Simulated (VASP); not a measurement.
Runs of VASP 6.6.1 on BePd. The structure is cubic, space group Pm-3m (No. 221). Conventional cell: a = 2.813 Å, b = 2.813 Å, c = 2.813 Å, α = 90.00°, β = 90.00°, γ = 90.00°. Around Be (site symmetry m-3m) lie 8 Pd at 2.44 Å. Around Pd (site symmetry m-3m) lie 8 Be at 2.44 Å. 

| task | cell | k mesh | mesh quality | gap on the mesh (eV) | pressure (GPa) |
| --- | --- | --- | --- | --- | --- |
| single point | as given | 9 × 9 × 9 | not flagged | none | (a) |
| electric field gradients | as given | 6 × 6 × 6 | coarse | none | 3.2 |
| single point | x and y stretched by +1 %, z held | 12 × 12 × 12 | not flagged | none | -0.4 |
| single point | as given | 6 × 6 × 6 | coarse | none | 3.2 |

Alike in all rows: level PBE; potentials or basis VASP PAW PBE potentials, release 64 (Be, Pd); no spin polarisation; cutoff (eV) 520; smearing fermi-dirac 0.08 eV.

Question: Fill in the values left out.

Answer: (a) 3.0.

Caveats: some runs use coarse meshes.

A k mesh can miss the band edges, and the runs leave out spin-orbit coupling on Pd.

A gap of «none» marks a metal or a gap under the smearing width.

Run times: 4 timed runs behind this (inputs of 2 atoms) took 8.1 to 49 s of wall time each, on one MPI rank of Intel Xeon Platinum 8175M (Skylake/Cascade Lake). Launch command: `mpirun -np 1 vasp_std > vasp.out`. The hosts were shared with other jobs, which can slow a run.
